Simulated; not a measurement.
# NbPS under changes of volume

One of the cells (16.082 Å³/atom); the others are scaled copies at fixed shape and fractional positions:

```
Nb S P
1.0
    -1.71900    2.36250    5.94000
     1.71900   -2.36250    5.94000
     1.71900    2.36250   -5.94000
Nb S P
2 2 2
Direct
  0.62320 0.12320 0.50000
  0.37680 0.87680 0.50000
  0.21200 0.21200 0.00000
  0.78800 0.78800 0.00000
  0.76500 0.50000 0.26500
  0.23500 0.50000 0.73500
```

| Property | Result |
| --- | --- |
| Program | unnamed code |
| Functional | PBE |
| Potentials or basis | built-in PAW |
| Cutoff | 420 eV (not typed: the program's choice for these potentials) |
| k mesh | 10 × 10 × 10 |
| Occupations | fermi-dirac, width 0.05 eV |
| Spin | no spin polarisation |

```csv
volume (Å³/atom),energy over the lowest point (meV/atom),pressure (GPa),largest force (eV/Å)
15.117,49.32,14.0,0.553
15.439,25.56,9.8,0.438
15.760,9.96,5.9,0.332
16.082,1.69,2.5,0.234
16.404,0.00,-0.7,0.235
16.725,?,?,?
17.047,13.80,-6.0,0.402
```

Problem. What does the run at 16.725 Å³/atom give?

Solution. Energy over the lowest point 4.24 meV/atom; pressure -3.5 GPa; largest force 0.320 eV/Å.

Worked out: A Birch-Murnaghan fit of order 3 (a polynomial in V^(-2/3)) to the other rows has its minimum at 16.33 Å³/atom with B0 = V·E''(V) = 153 GPa and B' = 4.4 at fixed shape and positions, which overstates the stiffness. It gives 4.22 meV/atom at 16.725 Å³/atom, against the run's 4.24, and -dE/dV = -3.5 GPa, against -3.5.

Energies are extrapolated to zero smearing.

Time and hardware: 7 timed runs behind this (PBE single point; inputs of 6 atoms) took 10 to 26 s of wall time each (median 13 s), on 2 threads of Intel Xeon at 2.7 GHz. Launch command: `dft run input.yaml --threads 2 --pin off --max-ram 5120MiB --backend cpu --events-out ev --progress --plain --runs-dir out`. The hosts were shared with other jobs. The program was a development build.
